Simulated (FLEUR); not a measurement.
The system is TiPt.

```xyz
2
Lattice="3.1920 0.0000 0.0000 0.0000 3.1920 0.0000 0.0000 0.0000 3.1920" Properties=species:S:1:pos:R:3 pbc="T T T"
Pt    0.0000    0.0000    0.0000
Ti    1.5960    1.5960    1.5960
```

```yaml
Program: FLEUR MaX-R8.1 (later development tree)
Task: single point
Functional: PBE
Potentials_or_basis: all-electron
Basis: FLAPW
Kmax: 4.78 1/bohr
k_mesh: 8 × 8 × 8
Occupations: fermi-dirac, width 0.05 eV
Spin: no spin polarisation
Gmax: 14.8 1/bohr
Muffin-tin_radii: Pt 2.65, Ti 2.05 bohr
lmax: Pt 11, Ti 8
Local_orbitals_a_species: Pt 5, Ti 5
Max_iterations: 60
Mixing_factor: 0.05
Mixer: Anderson
Mixer_history: 15
Density_convergence: 1e-05 me/bohr^3
```

On this cell: largest force zero by symmetry; band gap on the k mesh none (metal or under the smearing width).

The same run follows on a disturbed copy (atoms moved at random, drawn with an rms of 0.05 Å):

```
Pt Ti
1.0
     3.19200    0.00000    0.00000
     0.00000    3.19200    0.00000
     0.00000    0.00000    3.19200
Pt Ti
1 1
Direct
  0.99665 0.01319 0.99677
  0.48754 0.51089 0.48628
```

Question: What does the disturbed cell give?

Answer: The energy (extrapolated to zero smearing) moves by +1.3 meV/atom; largest force 0.110 eV/Å; band gap on the k mesh none (metal or under the smearing width).

Forces in eV/Å, atoms in the order of the input:
```
Pt  -0.071 -0.018 -0.082
Ti   0.071  0.018  0.082
```

Time and hardware: of two timed runs behind this (PBE single point; inputs of 2 atoms), the shorter took 68 s of wall time and the longer 23 min, on one thread of Intel Xeon 6975P-C (Granite Rapids). Launch command: `inpgen -f crystal.txt -profile fastHighL; fleur_MPI`. The hosts were shared with other jobs.
